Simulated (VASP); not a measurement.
Crystal: SrMg2.

```
CELL_PARAMETERS angstrom
3.71634 0.00000 0.00000
-1.85817 3.21844 0.00000
0.00000 0.00000 16.86461
ATOMIC_POSITIONS crystal
Sr 0.66667 0.33333 0.75000
Sr 0.33333 0.66667 0.25000
Mg 0.33333 0.66667 0.57364
Mg 0.33333 0.66667 0.92636
Mg 0.66667 0.33333 0.07364
Mg 0.66667 0.33333 0.42636
```

The cell comes from a database or a generator and needn't be the stable form of this composition.

| Quantity | Value |
| --- | --- |
| Program | VASP 6.6.1 |
| Task | relaxation of cell and atoms |
| Functional | BLYP |
| Potentials or basis | VASP PAW PBE potentials, release 64 (Sr_sv, Mg) |
| Cutoff | 600 eV |
| k mesh | 8 × 8 × 2 |
| Occupations | fermi-dirac, width 0.05 eV |
| Spin | no spin polarisation |

At the start: pressure 0.8 GPa; volume 33.62 Å³/atom.

How do energy, volume and symmetry change on relaxing?

Over 12 steps the energy falls by 18.4 meV/atom and the volume is 36.93 Å³/atom (+9.9 %); space group P6_3/mmc (No. 194, to 0.05 Å).

Step by step:
```csv
step,energy change (eV),largest force (eV/Å),pressure (GPa),volume (Å³)
1,0.0000,0.0677,0.77,201.71
2,-0.0300,0.0631,0.43,206.45
3,-0.0663,0.0564,-0.33,219.25
4,-0.0911,0.0617,-0.20,219.16
5,-0.1016,0.0698,-0.07,219.00
6,-0.1024,0.0891,0.21,218.43
7,-0.1039,0.0807,0.10,218.69
8,-0.1070,0.0607,0.02,220.17
9,-0.1092,0.0358,-0.07,222.02
10,-0.1074,0.0146,-0.25,225.72
11,-0.1095,0.0230,-0.12,222.97
12,-0.1105,0.0025,0.00,221.58
```

Final structure:
```
Sr Mg
1.0
     4.02017    0.00000    0.00000
    -2.01009    3.48157    0.00000
     0.00000    0.00000   15.83140
Sr Mg
2 4
Cartesian
  2.0101 1.1605 11.8736
  0.0000 2.3210 3.9579
  0.0000 2.3210 9.0135
  0.0000 2.3210 14.7336
  2.0101 1.1605 1.0978
  2.0101 1.1605 6.8179
```

Caveat: the PAW data sets were made with another functional, which shifts forces and pressure a little.

Run time: the BLYP cell relaxation behind this (6 atoms in its input) took 22 min of wall time on one MPI rank of Intel Xeon Platinum 8488C (Sapphire Rapids). The command was `mpirun -np 1 vasp_std > vasp.out`. The host was shared with other jobs.
